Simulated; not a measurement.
Rough cost of magnetic runs on GdSe (Fm-3m), 2 threads of Arm Neoverse V1, on a shared host.

```yaml
crystal:
  lattice:
    - [0.00000, -2.88550, 2.88550]
    - [0.00000, 2.88550, 2.88550]
    - [-5.77100, 0.00000, 0.00000]
  atoms:
    - { symbol: Gd, position: [0.00000, 0.00000, 0.00000] }
    - { symbol: Gd, position: [0.50000, 0.50000, 0.50000] }
    - { symbol: Se, position: [0.00000, 0.00000, 0.50000] }
    - { symbol: Se, position: [0.50000, 0.50000, 0.00000] }
```

| run | functional, mesh | k points solved | bands | iterations | wall time (s) | peak memory (GiB) |
| --- | --- | --- | --- | --- | --- | --- |
| AE-PAW: start Gd1↑ Gd2↓ | PBE, 7×7×5 | 30 | 43 | 9 | 24 | 1.1 |
| PAW: no spin polarisation | PBE, 7×7×5 | 30 | 46 | 49 | 50 | 0.69 |
| AE-PAW: parallel moments | PBE, 7×7×5 | 30 | 43 | 10 | 29 | 0.95 |
| PAW: start Gd1↑ Gd2↓ | PBE, 7×7×5 | 30 | 50 | 12 | 12 | 0.54 |
| PAW: parallel moments | PBE, 7×7×5 | 30 | 50 | 12 | 16 | 0.54 |

Runs with the default search for lower states can spend part of their time in further cycles.

Without U a semilocal functional puts the f levels too near the Fermi level, which can change moments and the order of magnetic states; site and cell moments are spin moments. Spin–orbit coupling is left out although heavy atoms are present. With open f shells a run can end in a state that isn't the lowest. The state reached may lie above the lowest one, so it isn't offered as the ground state.
